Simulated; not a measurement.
Zn3P2 (Pn-3m) under several functionals

Plane-wave DFT with scalar-relativistic PAW potentials. The same structure was relaxed (cell and atoms, symmetry kept) in separate runs at each level. No spin polarisation.

Task: How do the levels PBE, PBE+D3(BJ), PBEsol compare?

Result:
```tsv
level	cutoff (eV)	k mesh	V (Å³/atom)	a (Å)	B0 (GPa)
PBEsol	420	6×6×6	17.724	5.617	–
PBE+D3(BJ)	420	6×6×6	17.785	5.624	–
PBE	420	6×6×6	18.611	5.709	70
```

The usual order of volumes, PBEsol < PBE, holds here (17.724, 18.611 Å³/atom). As a rule PBEsol, built on the gradient expansion of slowly varying densities, lies between LDA and PBE; PBE's stronger gradient term for exchange weakens bonds. Adding D3 to PBE changes the volume by -4.4 %; the term is attractive, so it pulls cells in. In metals the pairwise form ignores screening by the conduction electrons and often pulls in too far.

Timing: 10 of the runs behind this (inputs of 10 atoms) took 6.2 to 45 s of wall time each (median 7.7 s), on 2 threads of Arm Neoverse V1 or Arm Neoverse V2. The hosts were shared, and the program was a development build.
